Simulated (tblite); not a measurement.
# GFN1-xTB (tblite) on WO3: a test of settings

Which settings matter? One reference run, then one change at a time; some changes are unwise on purpose.

Computed with tblite 0.8.0 (GFN1-xTB (tblite), atoms fixed, no spin polarisation, unless a step's input says otherwise).

### 1 The structure to begin with

The structure is cubic, space group Pm-3m (No. 221). Conventional cell: a = 3.796 Å, b = 3.796 Å, c = 3.796 Å, α = 90.00°, β = 90.00°, γ = 90.00°. W (site symmetry m-3m) is surrounded by 6 O at 1.90 Å. O (site symmetry 4/mmm) is surrounded by 2 W at 1.90 Å.

Coordinates:

```xyz
4
Lattice="3.7964 0.0000 0.0000 0.0000 3.7964 0.0000 0.0000 0.0000 3.7964" Properties=species:S:1:pos:R:3 pbc="T T T"
W     0.0000    0.0000    0.0000
O     0.0000    0.0000    1.8982
O     0.0000    1.8982    0.0000
O     1.8982    0.0000    0.0000
```

The structure type (database structure) is imposed and need not be the compound's stable one.

### 2 The reference run

run.py

```python
import json
from ase import Atoms
from ase.build import make_supercell
from ase.units import Bohr, GPa, Hartree
from tblite.interface import Calculator

atoms = Atoms(['W', 'O', 'O', 'O'],
              cell=[[3.79643, 0.0, 0.0], [0.0, 3.79643, 0.0], [0.0, 0.0, 3.79643]],
              scaled_positions=[[-0.0, -0.0, -0.0], [0.0, 0.0, 0.5], [0.0, 0.5, -0.0], [0.5, -0.0, -0.0]],
              pbc=True)
cluster = make_supercell(atoms, [[3, 0, 0], [0, 3, 0], [0, 0, 3]])
calc = Calculator('GFN1-xTB', cluster.numbers, cluster.positions / Bohr, lattice=cluster.cell[:] / Bohr, periodic=cluster.pbc)
calc.set('temperature', 0.02 / Hartree)
calc.set('max-iter', 150)
res = calc.singlepoint()
levels = res.get('orbital-energies') * Hartree
nv = round(res.get('orbital-occupations').sum() / 2)
cells = len(cluster) // len(atoms)
out = {'energy_per_cell': res.get('energy') * Hartree / cells, 'homo': levels[nv - 1], 'lumo': levels[nv],
       'stress': (-res.get('virial') * Hartree / cluster.get_volume() / GPa).tolist(), 'charges': res.get('charges')[:len(atoms)].tolist(), 'electrons': 2 * nv / cells}
json.dump(out, open('results.json', 'w'))
for key, value in out.items():
    print(key, value)
```

Command:

```console
$ python run.py
```

The program printed:

```text
------------------------------------------------------------
  cycle        total energy    energy error   density error
------------------------------------------------------------
      1     -412.1652604389  -4.1295872E+02   1.5624672E+00
      2     -431.4338931970  -1.9268633E+01   9.4398444E-01
      3     -444.2039141637  -1.2770021E+01   5.0395124E-01
      4     -444.2920261367  -8.8111973E-02   3.0983686E-01
      5     -446.3032238205  -2.0111977E+00   4.6185536E-02
      6     -446.3435167842  -4.0292964E-02   6.0127362E-03
      7     -446.3438723465  -3.5556222E-04   3.7256328E-03
      8     -446.3439679112  -9.5564683E-05   1.5692782E-03
      9     -446.3440026607  -3.4749505E-05   2.6016765E-04
     10     -446.3440032665  -6.0581306E-07   1.5374229E-04
     11     -446.3440035600  -2.9355436E-07   5.2530839E-05
     12     -446.3440035988  -3.8744474E-08   1.0894791E-05
------------------------------------------------------------

 total:                                   3.930 sec
energy_per_cell -449.83848079954595
homo -17.55332290016128
lumo -16.208721727616865
stress [[-1.3542658210537355, -5.119670389782941e-07, -5.119669226249742e-07], [-5.119670390484521e-07, -1.3542658210536538, -5.119667365149348e-07], [-5.119669226043728e-07, -5.119667365245357e-07, -1.3542658210544012]]
charges [1.523705919439792, -0.5078965845593166, -0.5078965845595176, -0.507896584559326]
electrons 24.0
```

Wall time 4.6 s (1 thread of Arm Neoverse V2, shared host); peak memory 0.14 GiB.

Gap 1.34 eV; pressure -1.4 GPa. The 108 atoms of the cluster fold only a few k-points onto the zone centre, so gap and energy may not be converged in the cluster's size.

### 3 Change: temperature = 0.001

Edit run.py of step 2 so:

```diff
@@ -12,3 +12,3 @@
 calc = Calculator('GFN1-xTB', cluster.numbers, cluster.positions / Bohr, lattice=cluster.cell[:] / Bohr, periodic=cluster.pbc)
-calc.set('temperature', 0.02 / Hartree)
+calc.set('temperature', 0.001 / Hartree)
 calc.set('max-iter', 150)
```

Command:

```console
$ python run.py
```

The program printed:

```text
------------------------------------------------------------
  cycle        total energy    energy error   density error
------------------------------------------------------------
      1     -412.1652604389  -4.1295872E+02   1.5624672E+00
      2     -431.4111618038  -1.9245901E+01   9.4412601E-01
      3     -444.2018760228  -1.2790714E+01   5.0405262E-01
      4     -444.3014596155  -9.9583593E-02   3.0914007E-01
      5     -446.3033031735  -2.0018436E+00   4.5867910E-02
      6     -446.3417485551  -3.8445382E-02   1.1062825E-02
      7     -446.3438908542  -2.1422991E-03   3.6232872E-03
      8     -446.3439735956  -8.2741397E-05   1.4172791E-03
      9     -446.3440027493  -2.9153779E-05   2.4993379E-04
     10     -446.3440033221  -5.7270358E-07   1.4065965E-04
     11     -446.3440035208  -1.9877422E-07   7.4690190E-05
     12     -446.3440035912  -7.0405349E-08   2.5239955E-05
     13     -446.3440036004  -9.1512220E-09   3.2552184E-06
------------------------------------------------------------

 total:                                   3.957 sec
energy_per_cell -449.8384808011706
homo -17.55332695337576
lumo -16.208750262914975
stress [[-1.3543648670159256, -5.119747014273383e-07, -5.119749779077459e-07], [-5.119747013541589e-07, -1.3543648670162747, -5.119747190403353e-07], [-5.119749780100053e-07, -5.119747189680305e-07, -1.3543648670164417]]
charges [1.523690564372104, -0.5078888205484184, -0.5078888205483236, -0.5078888205482932]
electrons 24.0
```

It took 4.5 s on 1 thread of Arm Neoverse V2, shared host; peak memory 0.14 GiB.

Against the reference run the gap moves by 0.00 eV and the energy by 0.0 meV/atom.

### 4 Change: accuracy = 0.01

Edit run.py of step 3 so:

```diff
@@ -12,4 +12,5 @@
 calc = Calculator('GFN1-xTB', cluster.numbers, cluster.positions / Bohr, lattice=cluster.cell[:] / Bohr, periodic=cluster.pbc)
-calc.set('temperature', 0.001 / Hartree)
+calc.set('temperature', 0.02 / Hartree)
 calc.set('max-iter', 150)
+calc.set('accuracy', 0.01)
 res = calc.singlepoint()
```

Command:

```console
$ python run.py
```

The program printed:

```text
------------------------------------------------------------
  cycle        total energy    energy error   density error
------------------------------------------------------------
      1     -412.1652604389  -4.1295872E+02   1.5624672E+00
      2     -431.4338931970  -1.9268633E+01   9.4398444E-01
      3     -444.2039141637  -1.2770021E+01   5.0395124E-01
      4     -444.2920261367  -8.8111973E-02   3.0983686E-01
      5     -446.3032238205  -2.0111977E+00   4.6185536E-02
      6     -446.3435167842  -4.0292964E-02   6.0127362E-03
      7     -446.3438723465  -3.5556222E-04   3.7256328E-03
      8     -446.3439679112  -9.5564683E-05   1.5692782E-03
      9     -446.3440026607  -3.4749505E-05   2.6016765E-04
     10     -446.3440032665  -6.0581306E-07   1.5374229E-04
     11     -446.3440035600  -2.9355436E-07   5.2530839E-05
     12     -446.3440035988  -3.8744474E-08   1.0894791E-05
     13     -446.3440036004  -1.6616468E-09   2.7186303E-06
     14     -446.3440036005  -9.5326413E-11   2.4307948E-07
     15     -446.3440036005  -1.4210855E-12   1.4290995E-08
------------------------------------------------------------

 total:                                   4.180 sec
energy_per_cell -449.83848080131827
homo -17.553328149663358
lumo -16.208761378653854
stress [[-1.3544049837998549, -5.119648355544105e-07, -5.119648935171291e-07], [-5.11964835532423e-07, -1.3544049838003214, -5.119648393474988e-07], [-5.119648934658127e-07, -5.119648394184501e-07, -1.3544049837996024]]
charges [1.5236842754339612, -0.507887396413865, -0.5078873964139274, -0.5078873964139272]
electrons 24.0
```

Run time: 4.8 s. Hardware: 1 thread of Arm Neoverse V2, shared host; peak memory 0.14 GiB.

Against the reference run the gap moves by 0.00 eV and the energy by 0.0 meV/atom.

### 5 Change: temperature = 0.1

Edit run.py of step 4 so:

```diff
@@ -12,5 +12,4 @@
 calc = Calculator('GFN1-xTB', cluster.numbers, cluster.positions / Bohr, lattice=cluster.cell[:] / Bohr, periodic=cluster.pbc)
-calc.set('temperature', 0.02 / Hartree)
+calc.set('temperature', 0.1 / Hartree)
 calc.set('max-iter', 150)
-calc.set('accuracy', 0.01)
 res = calc.singlepoint()
```

Command:

```console
$ python run.py
```

The program printed:

```text
------------------------------------------------------------
  cycle        total energy    energy error   density error
------------------------------------------------------------
      1     -412.1652604389  -4.1295872E+02   1.5624672E+00
      2     -431.5588301040  -1.9393570E+01   9.4377842E-01
      3     -444.2056845026  -1.2646854E+01   5.0380294E-01
      4     -443.1938600580   1.0118244E+00   3.8604777E-01
      5     -446.2942332367  -3.1003732E+00   5.7140818E-02
      6     -446.3251294928  -3.0896256E-02   3.5738145E-02
      7     -446.3342132416  -9.0837488E-03   2.5861617E-02
      8     -446.3437833200  -9.5700784E-03   4.9860937E-03
      9     -446.3440947561  -3.1143605E-04   2.1370716E-03
     10     -446.3441464180  -5.1661934E-05   1.0711139E-03
     11     -446.3441630770  -1.6658944E-05   1.2836523E-04
     12     -446.3441633321  -2.5517556E-07   8.5464740E-06
------------------------------------------------------------

 total:                                   3.975 sec
energy_per_cell -449.8386417834915
homo -17.55321340993598
lumo -16.20768310391151
stress [[-1.354322314745732, -5.118266803064875e-07, -5.118267416564779e-07], [-5.118266803459303e-07, -1.3543223147458048, -5.11826444826366e-07], [-5.118267415334928e-07, -5.118264448051748e-07, -1.3543223147472447]]
charges [1.523500583572447, -0.5078283883087547, -0.5078283883085588, -0.5078283883081285]
electrons 24.0
```

Wall time 4.6 s (1 thread of Arm Neoverse V2, shared host); peak memory 0.14 GiB.

Against the reference run the gap moves by 0.00 eV and the energy by 0.0 meV/atom.

### 6 Change: charge = -2.0

Edit run.py of step 5 so:

```diff
@@ -11,4 +11,4 @@
 cluster = make_supercell(atoms, [[3, 0, 0], [0, 3, 0], [0, 0, 3]])
-calc = Calculator('GFN1-xTB', cluster.numbers, cluster.positions / Bohr, lattice=cluster.cell[:] / Bohr, periodic=cluster.pbc)
-calc.set('temperature', 0.1 / Hartree)
+calc = Calculator('GFN1-xTB', cluster.numbers, cluster.positions / Bohr, lattice=cluster.cell[:] / Bohr, charge=-2.0, periodic=cluster.pbc)
+calc.set('temperature', 0.02 / Hartree)
 calc.set('max-iter', 150)
```

Command:

```console
$ python run.py
```

The program printed:

```text
------------------------------------------------------------
  cycle        total energy    energy error   density error
------------------------------------------------------------
      1     -413.4826525836  -4.1427611E+02   1.5568374E+00
      2     -434.3260248530  -2.0843372E+01   9.0109582E-01
      3     -445.5591253883  -1.1233101E+01   4.8811845E-01
      4     -445.4457645494   1.1336084E-01   3.1134664E-01
      5     -447.4590574389  -2.0132929E+00   4.3551646E-02
      6     -447.4876350419  -2.8577603E-02   2.9168415E-02
      7     -447.5041998469  -1.6564805E-02   3.7141407E-03
      8     -447.5041139462   8.5900731E-05   3.4089117E-03
      9     -447.5043530312  -2.3908503E-04   1.1475356E-03
     10     -447.5043624775  -9.4462513E-06   9.3724213E-04
     11     -447.5043758452  -1.3367718E-05   4.7763584E-04
     12     -447.5043803969  -4.5516675E-06   1.8639351E-04
     13     -447.5043811388  -7.4197703E-07   8.2639269E-05
     14     -447.5043812388  -1.0000076E-07   3.3732337E-05
     15     -447.5043812563  -1.7467414E-08   3.1713082E-06
------------------------------------------------------------

 total:                                   4.146 sec
energy_per_cell -451.0079431837302
homo -15.275508104341716
lumo -15.275508104341707
stress [[-1.7834623196768198, -5.6444045360646e-07, -5.644399660620547e-07], [-5.644404535537574e-07, -1.7834623196956163, -5.644401917294953e-07], [-5.644399661745524e-07, -5.644401917185397e-07, -1.7834623196888555]]
charges [1.5201176533477598, -0.5313904257057533, -0.531390426809939, -0.5313904254902642]
electrons 24.074074074074073
```

Wall time 4.7 s (1 thread of Arm Neoverse V2, shared host); peak memory 0.14 GiB.

A charged periodic cell is another system, so nothing is compared.

### 7 Change: cluster = 1x1x1

Edit run.py of step 6 so:

```diff
@@ -10,4 +10,4 @@
               pbc=True)
-cluster = make_supercell(atoms, [[3, 0, 0], [0, 3, 0], [0, 0, 3]])
-calc = Calculator('GFN1-xTB', cluster.numbers, cluster.positions / Bohr, lattice=cluster.cell[:] / Bohr, charge=-2.0, periodic=cluster.pbc)
+cluster = make_supercell(atoms, [[1, 0, 0], [0, 1, 0], [0, 0, 1]])
+calc = Calculator('GFN1-xTB', cluster.numbers, cluster.positions / Bohr, lattice=cluster.cell[:] / Bohr, periodic=cluster.pbc)
 calc.set('temperature', 0.02 / Hartree)
```

Command:

```console
$ python run.py
```

The program printed:

```text
[... start of the log left out ...]
    123     -14.83328388555  -3.2374833E-02   1.1402753E+00
    124     -14.80180008321   3.1483802E-02   1.1350418E+00
    125     -14.83391250887  -3.2112426E-02   1.1395477E+00
    126     -14.80268699928   3.1225510E-02   1.1344061E+00
    127     -14.83454385707  -3.1856858E-02   1.1388249E+00
    128     -14.80357089490   3.0972962E-02   1.1337722E+00
    129     -14.83517876941  -3.1607875E-02   1.1381061E+00
    130     -14.80445281749   3.0725952E-02   1.1331397E+00
    131     -14.83581805063  -3.1365233E-02   1.1373904E+00
    132     -14.80533377116   3.0484279E-02   1.1325076E+00
    133     -14.83646247218  -3.1128701E-02   1.1366770E+00
    134     -14.80621471786   3.0247754E-02   1.1318753E+00
    135     -14.83711277334  -3.0898055E-02   1.1359652E+00
    136     -14.80709657922   3.0016194E-02   1.1312422E+00
    137     -14.83776966222  -3.0673083E-02   1.1352541E+00
    138     -14.80798023829   2.9789424E-02   1.1306076E+00
    139     -14.83843381669  -3.0453578E-02   1.1345430E+00
    140     -14.80886654089   2.9567276E-02   1.1299709E+00
    141     -14.83910588525  -3.0239344E-02   1.1338313E+00
    142     -14.80975629673   2.9349589E-02   1.1293315E+00
    143     -14.83978648779  -3.0030191E-02   1.1331183E+00
    144     -14.81065028078   2.9136207E-02   1.1286888E+00
    145     -14.84047621639  -2.9825936E-02   1.1324034E+00
    146     -14.81154923431   2.8926982E-02   1.1280423E+00
    147     -14.84117563591  -2.9626402E-02   1.1316860E+00
    148     -14.81245386603   2.8721770E-02   1.1273916E+00
    149     -14.84188528473  -2.9431419E-02   1.1309655E+00
    150     -14.81336485282   2.8520432E-02   1.1267360E+00
------------------------------------------------------------

 total:                                   0.135 sec
tblite.exceptions.TBLiteRuntimeError: SCF not converged in 150 cycles
```

Wall time 0.74 s (1 thread of Arm Neoverse V2, shared host); peak memory 0.094 GiB.

The run did not converge.

### 8 Results

| change | ends | gap (eV) | energy (meV/atom) | pressure (GPa) | time |
| --- | --- | --- | --- | --- | --- |
| none | converged | 1.34 | 0 | -1.4 | 4.6 s |
| temperature = 0.001 | converged | 0.00 | 0.0 | 0.0 | 4.5 s |
| accuracy = 0.01 | converged | 0.00 | 0.0 | 0.0 | 4.8 s |
| temperature = 0.1 | converged | 0.00 | 0.0 | 0.0 | 4.6 s |
| charge = -2.0 | converged | – | – | – | 4.7 s |
| cluster = 1x1x1 | not converged | – | – | – | 0.74 s |

The first row holds values, the others changes from it. Keys are the program's: temperature in eV (tblite) or K (CP2K), cutoffs in Ry, CUTOFP in Å. The numerical settings tried leave the energy within 0.5 meV/atom. 1 of the 5 changes gave no result. The changed runs test settings; they are no properties of the crystal.
